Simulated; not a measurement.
**Magnetic states of Fe$_{2}$O$_{3}$**

```xyz
10
Lattice="4.3616 -2.5178 0.0000 4.3616 2.5178 0.0000 -2.9063 0.0000 4.5839" Properties=species:S:1:pos:R:3 pbc="T T T"
Fe    3.6354    1.2589    2.5936
Fe    0.7283    1.2589    4.2822
Fe    2.1814   -1.2589    1.9903
Fe    5.0886   -1.2589    0.3017
O     3.6350   -0.2971    1.1460
O     2.1818    0.2971    3.4379
O     6.6910   -0.4733    1.1551
O     0.5790   -0.4733    1.1368
O    -0.8742    0.4733    3.4287
O     5.2378    0.4733    3.4471
```

Computed with plane-wave PAW DFT: r2SCAN, 500 eV cutoff, 5×5×5 Γ-centred mesh, fermi-dirac occupations of width 0.050 eV. The atoms are fixed and numbered as listed; spin is collinear, without spin-orbit coupling.

Different starts of the self-consistent cycle ended in different solutions. Their moments in μB:

| state | Fe1 | Fe2 | Fe3 | Fe4 | other atoms together | size of the net moment a cell |
| --- | --- | --- | --- | --- | --- | --- |
| A | 3.79 | 3.87 | 3.81 | -3.66 | 1.34 | 10.00 |
| B | 3.71 | -3.71 | 3.71 | -3.71 | 0.00 | 0.00 |
| C | 3.76 | -3.76 | -3.76 | 3.76 | 0.00 | 0.00 |
| D | 3.90 | 3.90 | 3.90 | 3.90 | 2.68 | 19.99 |
| E | 0.00 | 0.00 | 0.00 | 0.00 | 0.00 | 0.00 |
| F | 3.76 | 3.76 | -3.76 | -3.76 | 0.00 | 0.00 |

Site moments are taken in small spheres that don't touch (radius about 0.4 of the atom's shortest bond), so those of the magnetic atoms read low, and they needn't add up to the net moment. State E was run without spin polarisation.

Question: What is the order in energy at zero smearing?

Answer: State B (antiparallel, compensated) is lowest; F (antiparallel, compensated) lies 64 meV above it, A (antiparallel, not compensated) lies 76 meV above it, C (antiparallel, compensated) lies 80 meV above it, D (parallel moments) lies 163 meV above it, E (without moments) lies 692 meV above it, all counted an atom of the cell.

Question: Which states have a gap on the mesh, and what pressure does each exert on this cell?

Answer: A: gap 0.84 eV, 1.3 GPa; B: gap 1.52 eV, -2.1 GPa; C: gap 1.07 eV, 0.5 GPa; D: a narrow gap at most, 6.4 GPa; E: no gap, -33.2 GPa; F: gap 1.05 eV, 0.7 GPa (positive in compression). Moments take up room: without them the pressure is lower, so that state wants a smaller cell.

Question: What do states D and B say about the exchange?

Answer: Between D and B the moments keep their size (3.90 against 3.71 μB in the mean), so the difference mostly measures the exchange between the flipped sites: the antiparallel order gains 407 meV for each Fe atom. The nearest flipped pair stands 2.90 Å apart. Flipped pairs are linked through O; the widest Fe–O–Fe angle among the nearer links is 133°, at 3.70 Å between the metal atoms.

Question: What does magnetism gain here?

Answer: 692 meV an atom of the cell, or 1730 meV for each Fe atom, against state E, which has none. A run without spin would miss this and give wrong energies and forces. That state isn't the paramagnet, which keeps its moments, so this is no ordering energy.

Of 5 runs begun from atoms with typed moments, each in a different pattern, 1 ended in state B: one start isn't enough to call a state the ground state.

The cell is that of a Crystallography Open Database entry, unchanged.

Caveats: only orders that fit this cell and collinear spins were tried, so the true order may need a larger cell or canted moments; atoms and cell are not relaxed, and each state would relax in its own way; semilocal functionals without U often misplace the states of 3d oxides, halides and chalcogenides; the k mesh is coarse, so differences of a few meV are uncertain where a state is a metal; one start a pattern, so a lower state of the same pattern may exist; the atoms stand off equilibrium, with forces up to 0.7 eV/Å.
